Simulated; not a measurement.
A crystal relaxed with r2SCAN has space group I4/mcm (No. 140) and a = 6.016 Å, c = 8.708 Å.

| atom | site | x | y | z |
| --- | --- | --- | --- | --- |
| Ba | 4b | 0.5000 | 0.0000 | 0.2500 |
| Pb | 4c | 0.0000 | 0.0000 | 0.0000 |
| Xx | 8h | 0.2021 | 0.7021 | 0.0000 |
| Xx | 4a | 0.5000 | 0.5000 | 0.2500 |

r2SCAN gives a direct gap of 0.13 eV at Γ. With HSE06 the gap is 0.34 eV and direct, at Γ. Meshes: r2SCAN 6×6×6, HSE06 4×4×4.

Question: Which element is Xx?
A. S
B. Te
C. Se
D. O

Answer: D. Xx is O: BaPbO3 (I4/mcm) from a database structure. Ba has 8 O at 2.77–3.01 Å; Pb has 6 O at 2.17–2.18 Å; O has 2 Pb at 2.17 Å and 2 Ba at 2.77 Å; O has 2 Pb at 2.18 Å and 4 Ba at 3.01 Å.

Calculated for a static, non-magnetic cell.

Spin-orbit coupling is left out; in compounds of Pb, Bi, Tl or Hg it can lower a gap by up to about 1 eV, split its edges or invert the bands.

The meshes of the hybrids are coarse, so their gaps aren't converged to the digits shown.

Cost: 5 timed runs behind this (inputs of 10 atoms) took 10 s to 3.1 min of wall time each (median 30 s), on 4 threads of Arm Neoverse V1. The hosts were shared with other jobs. The program was a development build.
